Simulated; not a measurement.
Input of a run:

File input.yaml:

```yaml
crystal:
  lattice:
    - [4.72500306, 0.0, 0.0]
    - [0.0, 4.72500306, 0.0]
    - [0.0, 0.0, 4.72500306]
  atoms:
    - { symbol: Ge, position: [0.15763663, 0.15763663, 0.15763663] }
    - { symbol: Ge, position: [0.65763663, 0.34236337, 0.84236337] }
    - { symbol: Ge, position: [0.84236337, 0.65763663, 0.34236337] }
    - { symbol: Ge, position: [0.34236337, 0.84236337, 0.65763663] }
    - { symbol: Mn, position: [0.86288818, 0.86288818, 0.86288818], spin: 4.0 }
    - { symbol: Mn, position: [0.36288818, 0.63711182, 0.13711182], spin: -2.0 }
    - { symbol: Mn, position: [0.13711182, 0.36288818, 0.63711182], spin: 4.0 }
    - { symbol: Mn, position: [0.63711182, 0.13711182, 0.36288818], spin: -2.0 }
hamiltonian:
  xc: pbe
  pseudopotentials: { kind: paw }
magnetization:
  spin_polarized: true
kpoints:
  mp_grid: { grid: [6, 6, 6] }
scf:
  occupations: { method: fermi_dirac, width: 0.05 }
output:
  forces: true
  stress: true
  eigenvalues: true
```

Potentials or basis: built-in PAW.

The run is started by

```sh
$ dft run input.yaml --threads 4 --pin off --max-ram 11264MiB --backend cpu --events-out ev --progress --plain --runs-dir out
```

Question: What does it give for the band gap on the k mesh?

Answer: None (metal or under the smearing width).

Question: What does it give for the pressure?

Answer: 2.9 GPa.

Question: Predict the site moments.

Answer: Ge -0.09; Mn +2.04 μB.

Question: What does it give for the net moment?

Answer: 7.77 μB per cell.

Forces on the atoms (eV/Å):
```
Ge  -0.054 -0.054 -0.054
Ge  -0.054  0.054  0.054
Ge   0.054 -0.054  0.054
Ge   0.054  0.054 -0.054
Mn   0.002  0.002  0.002
Mn   0.002 -0.002 -0.002
Mn  -0.002  0.002 -0.002
Mn  -0.002 -0.002  0.002
```

Caveat: the starting moments weren't kept.

Run time: the PBE single point behind this (8 atoms in its input) needed 3.2 min on 4 threads of Arm Neoverse V2, with a peak memory of 3.7 GiB. The host was shared, so the time is rough. The program was a development build.
